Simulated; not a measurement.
## Donors, acceptors and traps in BeSe (F-43m)

Plane-wave DFT, PBEsol, scalar-relativistic PAW potentials, cutoff 420 eV, no spin-orbit coupling; collinear spin where a cell may carry moments. Host BeSe (F-43m), Kohn–Sham gap 2.47 eV. Supercells of the given numbers of host atoms, atoms relaxed at the host's cell, one site and start each; cells this small leave errors of tenths of an eV. Charged cells carry image-charge and alignment terms; levels count from the valence band top.

| defect | host atoms | levels between neighbouring charges (eV) |
| --- | --- | --- |
| B on a Be site (a) | 32 | (+1/0) over the conduction bottom, (0/-1) over the conduction bottom |
| Be interstitial, started among 4 Be | 32 | (+2/+1) 1.38, (+1/0) 2.01 |
| Fe on a Be site (a) | 32 | (+1/0) 0.25, (0/-1) 1.76 |

**Question.** Which charge does each defect take with the Fermi level 0.1 eV inside either band edge, and what does it do to the carriers?

**Answer.** A charge q is lowest where E(q) + qE_F is least, so a level marks the Fermi energy at which two charges cost the same; where a level to a lower charge lies under the one before it, the charge between is skipped.
- B on a Be site (a): +1 near the valence top, +1 near the conduction bottom; donor with its level within 0.2 eV of the conduction band or above it (partly filled band).
- Be interstitial, started among 4 Be: +2 near the valence top, 0 near the conduction bottom; deep donor.
- Fe on a Be site (a): +1 near the valence top, -1 near the conduction bottom; amphoteric: it gives electrons in p-type and takes them in n-type material (partly filled band).

Where marked, a charge state leaves a partly filled band, of the host or of a defect level that is degenerate or spread by the small cell, so the level is doubtful. Only the charges computed compete, so others of either sign may be missing and a defect may be amphoteric. Interstitials started at symmetric sites, while split, bond-centred or paired forms often lie far lower and have other levels. A level outside the gap means that the carrier costs less in a host band than on the defect. Shallow levels can't be resolved in cells this small, and a functional that widens the gap moves the band edges away from deep levels, so a level near an edge here may be deep in the real crystal.

Cost: about 41 core-minutes for the runs cited, on Arm Neoverse V1, Arm Neoverse V2 (shared hosts).